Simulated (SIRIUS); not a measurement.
Write the native input for SIRIUS 7.12.0 that does the following.

* Task: single point
* Functional: PBE
* Potentials or basis: all-electron FP-LAPW
* Cutoff: 158 eV
* Basis: apw+lo standard
* k mesh: 6 × 6 × 6
* Occupations: fermi-dirac, width 0.05 eV
* Spin: no spin polarisation
* Muffin tin radii: K 2.4, S 2.29 bohr
* Basis cutoff (gk_cutoff): 3.41 1/bohr
* Cutoff of density and potential (pw_cutoff): 20 1/bohr
* lmax of the basis: 10
* lmax of density and potential: 8
* Valence relativity: iora
* Core states: K 1s2s2p, S 1s2s
* Local orbitals (radial functions): K 12, S 11
* Reference energy of the basis: 0.04 Ha
* Smallest sphere radius times basis cutoff: 7.81
* Start of the SCF: LDA density

K2S:

```
K S
1.0
     0.00000    3.70694    3.70694
     3.70694    0.00000    3.70694
     3.70694    3.70694    0.00000
K S
2 1
Direct
  0.25000 0.25000 0.25000
  0.75000 0.75000 0.75000
  0.00000 0.00000 0.00000
```

The cell is a database's computed one.

One way to write it, as run:

sirius.json

```json
{
  "control": {
    "processing_unit": "cpu",
    "std_evp_solver_name": "lapack",
    "gen_evp_solver_name": "lapack",
    "verbosity": 2,
    "print_forces": true,
    "ortho_rf": true,
    "use_second_variation": true,
    "rmt_max": 3.0,
    "num_bands_to_print": 23,
    "save_wf": true
  },
  "parameters": {
    "electronic_structure_method": "full_potential_lapwlo",
    "xc_functionals": ["XC_GGA_X_PBE", "XC_GGA_C_PBE"],
    "core_relativity": "dirac",
    "valence_relativity": "iora",
    "num_fv_states": 23,
    "smearing": "fermi_dirac",
    "smearing_width": 0.0018374661,
    "pw_cutoff": 20,
    "gk_cutoff": 3.41,
    "lmax_apw": 10,
    "lmax_rho": 8,
    "lmax_pot": 8,
    "num_mag_dims": 0,
    "auto_rmt": 0,
    "ngridk": [6, 6, 6],
    "shiftk": [0, 0, 0],
    "num_dft_iter": 80,
    "energy_tol": 1e-07,
    "density_tol": 1e-05,
    "use_symmetry": true
  },
  "settings": {"tol_ne": 1e-10},
  "iterative_solver": {"type": "exact"},
  "mixer": {"type": "anderson", "beta": 0.5, "max_history": 8},
  "unit_cell": {
    "lattice_vectors": [[0.0, 7.0051003424, 7.0051003424], [7.0051003424, 0.0, 7.0051003424], [7.0051003424, 7.0051003424, 0.0]],
    "atom_types": ["K", "S"],
    "atom_files": {"K": "K.json", "S": "S.json"},
    "atoms": {"K": [[0.25, 0.25, 0.25], [0.75, 0.75, 0.75]], "S": [[0.0, 0.0, 0.0]]}
  }
}
```

K.json

```json
{
  "name": "potassium",
  "symbol": "K",
  "number": 19,
  "mass": 39.0983,
  "rmin": 1e-06,
  "rmt": 2.4,
  "nrmt": 800,
  "rinf": 22.7,
  "core": "1s2s2p",
  "valence": [
    {"basis": [{"enu": -0.16, "dme": 0, "n": 0, "auto": 0}, {"enu": -0.16, "dme": 1, "n": 0, "auto": 0}]},
    {"l": 0, "n": 1, "basis": [{"enu": -0.06, "dme": 0, "n": 0, "auto": 0}]},
    {"l": 1, "n": 2, "basis": [{"enu": -0.06, "dme": 0, "n": 0, "auto": 0}]},
    {"l": 2, "n": 3, "basis": [{"enu": -0.06, "dme": 0, "n": 0, "auto": 0}]},
    {"l": 3, "n": 4, "basis": [{"enu": -0.06, "dme": 0, "n": 0, "auto": 0}]}
  ],
  "lo": [
    {"l": 0, "basis": [{"enu": -0.06, "dme": 0, "n": 0, "auto": 0}, {"enu": -0.06, "dme": 1, "n": 0, "auto": 0}]},
    {
      "l": 0,
      "basis": [{"enu": -1.2626, "dme": 0, "n": 3, "auto": 1}, {"enu": -1.2626, "dme": 1, "n": 3, "auto": 1}]
    },
    {
      "l": 0,
      "basis": [{"enu": -1.2626, "dme": 1, "n": 3, "auto": 1}, {"enu": -0.06, "dme": 0, "n": 0, "auto": 0}]
    },
    {
      "l": 0,
      "basis": [{"enu": -0.06, "dme": 0, "n": 0, "auto": 0}, {"enu": 2.7178, "dme": 0, "n": 0, "auto": 0}]
    },
    {"l": 1, "basis": [{"enu": -0.06, "dme": 0, "n": 0, "auto": 0}, {"enu": -0.06, "dme": 1, "n": 0, "auto": 0}]},
    {
      "l": 1,
      "basis": [{"enu": -0.6634, "dme": 0, "n": 3, "auto": 1}, {"enu": -0.6634, "dme": 1, "n": 3, "auto": 1}]
    },
    {
      "l": 1,
      "basis": [{"enu": -0.6634, "dme": 1, "n": 3, "auto": 1}, {"enu": -0.06, "dme": 0, "n": 0, "auto": 0}]
    },
    {
      "l": 1,
      "basis": [{"enu": -0.06, "dme": 0, "n": 0, "auto": 0}, {"enu": 3.1344, "dme": 0, "n": 0, "auto": 0}]
    },
    {"l": 2, "basis": [{"enu": -0.06, "dme": 0, "n": 0, "auto": 0}, {"enu": -0.06, "dme": 1, "n": 0, "auto": 0}]},
    {"l": 2, "basis": [{"enu": -0.06, "dme": 1, "n": 0, "auto": 0}, {"enu": -0.06, "dme": 2, "n": 0, "auto": 0}]},
    {
      "l": 2,
      "basis": [{"enu": -0.06, "dme": 0, "n": 0, "auto": 0}, {"enu": 2.6483, "dme": 0, "n": 0, "auto": 0}]
    },
    {"l": 3, "basis": [{"enu": -0.06, "dme": 0, "n": 0, "auto": 0}, {"enu": -0.06, "dme": 1, "n": 0, "auto": 0}]}
  ],
  "free_atom": [... radial grid and density of the free atom, the start of the SCF ...]
}
```

S.json

```json
{
  "name": "sulphur",
  "symbol": "S",
  "number": 16,
  "mass": 32.065,
  "rmin": 1e-06,
  "rmt": 2.29,
  "nrmt": 800,
  "rinf": 13.52,
  "core": "1s2s",
  "valence": [
    {"basis": [{"enu": -0.16, "dme": 0, "n": 0, "auto": 0}, {"enu": -0.16, "dme": 1, "n": 0, "auto": 0}]},
    {"l": 0, "n": 1, "basis": [{"enu": -0.1966, "dme": 0, "n": 0, "auto": 0}]},
    {"l": 1, "n": 2, "basis": [{"enu": -0.06, "dme": 0, "n": 0, "auto": 0}]},
    {"l": 2, "n": 3, "basis": [{"enu": -0.06, "dme": 0, "n": 0, "auto": 0}]},
    {"l": 3, "n": 4, "basis": [{"enu": -0.06, "dme": 0, "n": 0, "auto": 0}]}
  ],
  "lo": [
    {
      "l": 0,
      "basis": [{"enu": -0.1966, "dme": 0, "n": 0, "auto": 0}, {"enu": -0.1966, "dme": 1, "n": 0, "auto": 0}]
    },
    {
      "l": 0,
      "basis": [{"enu": -0.1966, "dme": 1, "n": 0, "auto": 0}, {"enu": -0.1966, "dme": 2, "n": 0, "auto": 0}]
    },
    {
      "l": 0,
      "basis": [{"enu": -0.1966, "dme": 0, "n": 0, "auto": 0}, {"enu": 2.0917, "dme": 0, "n": 0, "auto": 0}]
    },
    {"l": 1, "basis": [{"enu": -0.06, "dme": 0, "n": 0, "auto": 0}, {"enu": -0.06, "dme": 1, "n": 0, "auto": 0}]},
    {
      "l": 1,
      "basis": [{"enu": -5.5482, "dme": 0, "n": 2, "auto": 1}, {"enu": -5.5482, "dme": 1, "n": 2, "auto": 1}]
    },
    {
      "l": 1,
      "basis": [{"enu": -5.5482, "dme": 1, "n": 2, "auto": 1}, {"enu": -0.06, "dme": 0, "n": 0, "auto": 0}]
    },
    {
      "l": 1,
      "basis": [{"enu": -0.06, "dme": 0, "n": 0, "auto": 0}, {"enu": 3.4487, "dme": 0, "n": 0, "auto": 0}]
    },
    {"l": 2, "basis": [{"enu": -0.06, "dme": 0, "n": 0, "auto": 0}, {"enu": -0.06, "dme": 1, "n": 0, "auto": 0}]},
    {"l": 2, "basis": [{"enu": -0.06, "dme": 1, "n": 0, "auto": 0}, {"enu": -0.06, "dme": 2, "n": 0, "auto": 0}]},
    {
      "l": 2,
      "basis": [{"enu": -0.06, "dme": 0, "n": 0, "auto": 0}, {"enu": 2.9148, "dme": 0, "n": 0, "auto": 0}]
    },
    {"l": 3, "basis": [{"enu": -0.06, "dme": 0, "n": 0, "auto": 0}, {"enu": -0.06, "dme": 1, "n": 0, "auto": 0}]}
  ],
  "free_atom": [... radial grid and density of the free atom, the start of the SCF ...]
}
```

sirius_start.json

```json
{
  "control": {
    "processing_unit": "cpu",
    "std_evp_solver_name": "lapack",
    "gen_evp_solver_name": "lapack",
    "verbosity": 1,
    "print_forces": false,
    "ortho_rf": true,
    "use_second_variation": true,
    "rmt_max": 3.0,
    "num_bands_to_print": 23,
    "save_wf": false
  },
  "parameters": {
    "electronic_structure_method": "full_potential_lapwlo",
    "xc_functionals": ["XC_LDA_X", "XC_LDA_C_PW"],
    "core_relativity": "dirac",
    "valence_relativity": "iora",
    "num_fv_states": 23,
    "smearing": "fermi_dirac",
    "smearing_width": 0.0055123983,
    "pw_cutoff": 20,
    "gk_cutoff": 2.72,
    "lmax_apw": 10,
    "lmax_rho": 8,
    "lmax_pot": 8,
    "num_mag_dims": 0,
    "auto_rmt": 0,
    "ngridk": [2, 2, 2],
    "shiftk": [0, 0, 0],
    "num_dft_iter": 30,
    "energy_tol": 0.01,
    "density_tol": 0.05,
    "use_symmetry": true
  },
  "settings": {"tol_ne": 1e-10},
  "iterative_solver": {"type": "exact"},
  "mixer": {"type": "anderson", "beta": 0.5, "max_history": 8},
  "unit_cell": {
    "lattice_vectors": [[0.0, 7.0051003424, 7.0051003424], [7.0051003424, 0.0, 7.0051003424], [7.0051003424, 7.0051003424, 0.0]],
    "atom_types": ["K", "S"],
    "atom_files": {"K": "K.json", "S": "S.json"},
    "atoms": {"K": [[0.25, 0.25, 0.25], [0.75, 0.75, 0.75]], "S": [[0.0, 0.0, 0.0]]}
  }
}
```

Potentials or basis: all-electron FP-LAPW, apw+lo standard.

Command:

```console
$ OMP_NUM_THREADS=1 sirius.scf --input=sirius_start.json --output=start.json
$ OMP_NUM_THREADS=1 sirius.scf --input=sirius.json --output=output.json --task=1
```

It gave:

- Band gap on the k mesh: 2.38 eV, indirect (least direct gap 2.57 eV)
- All electrons inside the program's atomic spheres: K 17.61; S 14.74 (radii K 2.4, S 2.29 bohr)

Run time: 65 s on 1 thread of Arm Neoverse V2, on a shared host, peak memory 0.66 GiB.
